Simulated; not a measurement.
# LaPd2Ge2 (I4/mmm): equation of state

One table from this session's results is given with a row withheld; the runs are named, their logs left out.

Method: DFT r²SCAN, scalar-relativistic, plane waves, PAW.

## The structure to begin with

Symmetry: I4/mmm, No. 139, tetragonal system. Conventional cell: a = 4.385 Å, b = 4.385 Å, c = 10.129 Å, α = 90.00°, β = 90.00°, γ = 90.00°. Around La (site symmetry 4/mmm) lie 10 Ge at 3.35 to 3.81 Å and 8 Pd at 3.35 Å. Ge (site symmetry 4mm) is surrounded by 1 Ge at 2.51 Å and 4 Pd at 2.54 Å. Pd (site symmetry -4m2) has 4 Ge at 2.54 Å as nearest neighbours.

As a file:

```cif
data_structure
_symmetry_space_group_name_H-M 'P 1'
_symmetry_Int_Tables_number 1
_cell_length_a 5.9383
_cell_length_b 5.9383
_cell_length_c 5.9383
_cell_angle_alpha 136.668
_cell_angle_beta 136.668
_cell_angle_gamma 62.950
_cell_volume 97.37
loop_
_atom_site_label
_atom_site_type_symbol
_atom_site_fract_x
_atom_site_fract_y
_atom_site_fract_z
_atom_site_occupancy
La1 La 0.00000 0.00000 0.00000 1
Ge1 Ge 0.62407 0.62407 0.00000 1
Ge2 Ge 0.37593 0.37593 0.00000 1
Pd1 Pd 0.25000 0.75000 0.50000 1
Pd2 Pd 0.75000 0.25000 0.50000 1
```

An earlier run at r²SCAN left this cell at 19.475 Å³/atom and 0.00 GPa (12×12×12 mesh).

Volume factors to run: 0.980, 1.020, 0.960, 1.040.

The first run:

input.yaml

```yaml
crystal:
  lattice:
    - [-2.1776796141, 2.1776796141, 5.0305823906]
    - [2.1776796141, -2.1776796141, 5.0305823906]
    - [2.1776796141, 2.1776796141, -5.0305823906]
  atoms:
    - { symbol: La, position: [0.0, 0.0, 0.0] }
    - { symbol: Ge, position: [0.6240653062, 0.6240653062, 0.0] }
    - { symbol: Ge, position: [0.3759346938, 0.3759346938, 0.0] }
    - { symbol: Pd, position: [0.25, 0.75, 0.5] }
    - { symbol: Pd, position: [0.75, 0.25, 0.5] }
basis:
  ecutwfc: 500
  ecutrho_ratio: 4
kpoints:
  mp_grid: { grid: [12, 12, 12] }
hamiltonian:
  xc: r2scan
scf:
  occupations: { method: gaussian, width: 0.05 }
output:
  forces: true
  stress: true
  eigenvalues: true
relax:
  f_tol: 0.01
  max_steps: 40
  cell: { stress_tol: 0.1, fix: [volume] }
```

Started as:

```
$ dft run input.yaml --threads 2 --pin off --max-ram 5120MiB --backend cpu --events-out ev --progress --plain --runs-dir out
```

Among the steps run: Volume × 0.980; At 1.020 of the relaxed volume; Scaling the volume by 0.960; Volume × 1.040.

One table of the session follows, with a row left open; its other results are not shown here.

It belongs to the step «Energy and pressure against volume». 

| volume (Å³/atom) | energy (meV/atom) | pressure (GPa) |
| --- | --- | --- |
| 18.696 | 11.90 | 5.09 |
| 19.085 | ? | ? |
| 19.475 | 0.00 | 0.00 |
| 19.864 | 2.65 | -2.14 |
| 20.254 | 10.19 | -4.02 |

**Question.** Estimate the row for volume (Å³/atom) = 19.085.

Worked estimate for «energy (meV/atom)». A straight line through the neighbours (18.696, 11.90) and (19.475, 0.00) gives 11.90 + (0.00 − 11.90) × (19.085 − 18.696) / (19.475 − 18.696) = 5.96; a parabola fitted to 3 rows on both sides gives 3.09.

As computed: energy (meV/atom): 2.85; pressure (GPa): 2.40. In «energy (meV/atom)» the line misses by +3.11 and the parabola by +0.24.

Wall-clock times with 5 atoms in the input, where recorded: r2SCAN fixed-volume relaxation (4 runs), 3 to 3.3 min each; r2SCAN single point, 3.5 min. They ran on 2 threads of Arm Neoverse V1. The times give a sense of scale, and aren't a controlled comparison. The hosts were shared, and the program was a development build.
